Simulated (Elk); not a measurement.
# CdTe (P6_3mc) in Elk: a series of runs, part 2 of 2

Elk 11.2.3 (patched build). Earlier steps stand in the parts before.

## Step 4: Band structure, TB-mBJ

Input file elk.in:

```
tasks
  0
  21

xctype
  100 208 12

rgkmax
  8.0

gmaxvr
  14.0

lmaxapw
  10

lmaxo
  10

nrmtscf
  1.5

nempty
  8

epsengy
  1e-05

maxscl
  120

stype
  3

swidth
  0.001837466

mixtype
  1

beta0
  0.15

metagga
  .true.

plot1d
  8 80
  0.0 0.0 0.0
  0.5 0.0 0.0
  0.3333333333 0.3333333333 0.0
  0.0 0.0 0.0
  0.0 0.0 0.5
  0.5 0.0 0.5
  0.3333333333 0.3333333333 0.5
  0.0 0.0 0.5

sppath
  './'

avec
  8.75560598366 0.00000000000 0.00000000000
  -4.37780299183 7.58257720727 0.00000000000
  0.00000000000 0.00000000000 14.36651470124

atoms
  2
  'Te.in'
  2
  0.6666666667 0.3333333333 0.8746354400   0.000 0.000 0.000
  0.3333333333 0.6666666667 0.3746354400   0.000 0.000 0.000
  'Cd.in'
  2
  0.6666666667 0.3333333333 0.5003645600   0.000 0.000 0.000
  0.3333333333 0.6666666667 0.0003645600   0.000 0.000 0.000

ngridk
  7 7 4
```

Input file Te.in:

```
 'Te'                                       : spsymb
 'tellurium'                                : spname
  -52.0000                                  : spzn
   232600.5708                              : spmass
  0.277350E-06    2.5100    40.9670    600    : rminsp, rmt, rmaxsp, nrmt
  17                                        : nstsp
   1   0   1   2.00000  T                   : nsp, lsp, ksp, occsp, spcore
   2   0   1   2.00000  T
   2   1   1   2.00000  T
   2   1   2   4.00000  T
   3   0   1   2.00000  T
   3   1   1   2.00000  T
   3   1   2   4.00000  T
   3   2   2   4.00000  T
   3   2   3   6.00000  T
   4   0   1   2.00000  T
   4   1   1   2.00000  T
   4   1   2   4.00000  T
   4   2   2   4.00000  F
   4   2   3   6.00000  F
   5   0   1   2.00000  F
   5   1   1   2.00000  F
   5   1   2   2.00000  F
   1                                        : apword
    0.1500   0  F                           : apwe0, apwdm, apwve
   0                                        : nlx
   5                                        : nlorb
   0   2                                    : lorbl, lorbord
    0.1500   0  F                           : lorbe0, lorbdm, lorbve
    0.1500   1  F
   1   2                                    : lorbl, lorbord
    0.1500   0  F                           : lorbe0, lorbdm, lorbve
    0.1500   1  F
   2   2                                    : lorbl, lorbord
    0.1500   0  F                           : lorbe0, lorbdm, lorbve
    0.1500   1  F
   2   2                                    : lorbl, lorbord
    0.1500   0  F                           : lorbe0, lorbdm, lorbve
   -1.5022   0  T
   0   2                                    : lorbl, lorbord
    0.1500   0  F                           : lorbe0, lorbdm, lorbve
   -0.5594   0  T
```

Input file Cd.in:

```
 'Cd'                                       : spsymb
 'cadmium'                                  : spname
  -48.0000                                  : spzn
   204912.7176                              : spmass
  0.288675E-06    2.5100    41.8471    600    : rminsp, rmt, rmaxsp, nrmt
  15                                        : nstsp
   1   0   1   2.00000  T                   : nsp, lsp, ksp, occsp, spcore
   2   0   1   2.00000  T
   2   1   1   2.00000  T
   2   1   2   4.00000  T
   3   0   1   2.00000  T
   3   1   1   2.00000  T
   3   1   2   4.00000  T
   3   2   2   4.00000  T
   3   2   3   6.00000  T
   4   0   1   2.00000  T
   4   1   1   2.00000  F
   4   1   2   4.00000  F
   4   2   2   4.00000  F
   4   2   3   6.00000  F
   5   0   1   2.00000  F
   1                                        : apword
    0.1500   0  F                           : apwe0, apwdm, apwve
   0                                        : nlx
   5                                        : nlorb
   0   2                                    : lorbl, lorbord
    0.1500   0  F                           : lorbe0, lorbdm, lorbve
    0.1500   1  F
   1   2                                    : lorbl, lorbord
    0.1500   0  F                           : lorbe0, lorbdm, lorbve
    0.1500   1  F
   2   2                                    : lorbl, lorbord
    0.1500   0  F                           : lorbe0, lorbdm, lorbve
    0.1500   1  F
   1   2                                    : lorbl, lorbord
    0.1500   0  F                           : lorbe0, lorbdm, lorbve
   -2.3934   0  T
   2   2                                    : lorbl, lorbord
    0.1500   0  F                           : lorbe0, lorbdm, lorbve
   -0.4270   0  T
```

Potentials or basis: APW+lo.

The run is started by

```bash
OMP_NUM_THREADS=8 elk
```

INFO.OUT:

```text
┌─────────────────────────┐
│ Elk code version 11.2.3 │
└─────────────────────────┘

All units are atomic (Hartree, Bohr, etc.)

┌─────────────────────────────────────────────────┐
│ Ground-state run starting from atomic densities │
└─────────────────────────────────────────────────┘

Lattice vectors :
   8.755605984       0.000000000       0.000000000
  -4.377802992       7.582577207       0.000000000
   0.000000000       0.000000000       14.36651470

Reciprocal lattice vectors :
  0.7176185542      0.4143172655      -0.000000000
   0.000000000      0.8286345309       0.000000000
   0.000000000      -0.000000000      0.4373493111

Unit cell volume      :    953.7937496
Brillouin zone volume :   0.2600669312

Muffin-tin inner radius fraction :   0.1000000000E-01

Nuclei treated as point charges

Species : 1 (Te)
[... 246 lines left out ...]
Absolute change in total energy (target)   :   0.1398075256E-06 (  0.1000000000E-05)

Convergence targets achieved

┌──────────────────┐
│ Loop number : 23 │
└──────────────────┘

Energies :
 Fermi                       :     0.15140104338811
 sum of occupied eigenvalues :     -15016.566649451
 electron kinetic            :      26131.028593209
 core electron kinetic       :      25433.053420869
 Coulomb                     :     -50254.372429918
 Coulomb potential           :     -40250.989039179
 nuclear-nuclear             :     -2171.1250977760
 electron-nuclear            :     -55954.245720893
 Madelung                    :     -30128.877910329
 xc potential                :     -896.60620348157
 exchange                    :      0.0000000000000
 correlation                 :      0.0000000000000
 electron entropic           :    -0.15945138363080E-10
 total energy                :     -24123.343836709
[... 12 lines left out ...]
 interstitial                :    7.578095926
 muffin-tins (core leakage)
  species : 1 (Te)
   atom 1                    :    49.83962734     (  0.6361342916E-03)
   atom 2                    :    49.83962734     (  0.6361342916E-03)
  species : 2 (Cd)
   atom 1                    :    46.37132470     (  0.3679133997E-03)
   atom 2                    :    46.37132470     (  0.3679133997E-03)
 total in muffin-tins        :    192.4219041
 total calculated charge     :    199.9979988
 total charge                :    200.0000000
 error                       :   0.2001198790E-02

Tran-Blaha '09 constant c :    1.239194554

┌──────────────────────────────┐
│ Self-consistent loop stopped │
└──────────────────────────────┘

Warning : core states of species 1 leak from the muffin-tin :   0.6361342916E-03

Warning : core states of species 2 leak from the muffin-tin :   0.3679133997E-03

Wrote STATE.OUT
```

Results:

| Quantity | Value |
| --- | --- |
| Band gap on the k mesh | 1.83 eV, direct |
| Band gap along the path | 1.83 eV, direct |

Levels at the corners of the path, in eV from the valence-band top:
```tsv
point	band 31	band 32	band 33	band 34	band 35	band 36	band 37	band 38
Γ	-0.65	-0.06	0.00	0.00	1.83	2.51	5.25	5.25
M	-2.29	-1.57	-1.17	-0.65	3.18	3.40	4.69	5.75
K	-2.56	-1.64	-1.64	-1.49	4.09	4.66	4.66	6.82
Γ	-0.65	-0.06	0.00	0.00	1.83	2.51	5.25	5.25
A	-0.35	-0.35	-0.35	-0.35	2.87	2.87	5.61	5.61
L	-1.19	-1.19	-1.15	-1.15	3.05	3.05	4.46	4.46
H	-2.09	-2.09	-0.98	-0.98	3.60	3.60	5.68	5.68
A	-0.35	-0.35	-0.35	-0.35	2.87	2.87	5.61	5.61
```

Caveat: this is a model potential without an energy functional, so only levels have meaning; spin-orbit coupling is left out, which moves the levels of the heavy elements; some core charge leaks from the spheres.

## Step 5: The runs side by side

| level | epspot | tforce | mixtype | beta0 | metagga | gap on the mesh (eV) |
| --- | --- | --- | --- | --- | --- | --- |
| PBEsol | 1e-06 | yes | - | - | - | 0.58 |
| LDA | 1e-06 | yes | - | - | - | 0.43 |
| TB-mBJ | - | - | 1 | 0.15 | yes | 1.83 |

Alike in all rows: task band structure; potentials or basis APW+lo; no spin polarisation; cell as given; k mesh 7 × 7 × 4; smearing fermi-dirac 0.05 eV; rgkmax 8.

On the cell as given the gap runs from 0.43 eV (LDA) to 1.83 eV (TB-mBJ).

Caveats: spin-orbit coupling is left out, which moves the levels of the heavy elements; some core charge leaks from the spheres; this is a model potential without an energy functional, so only levels have meaning (some runs).

Compare energies only between runs with the same functional and basis.
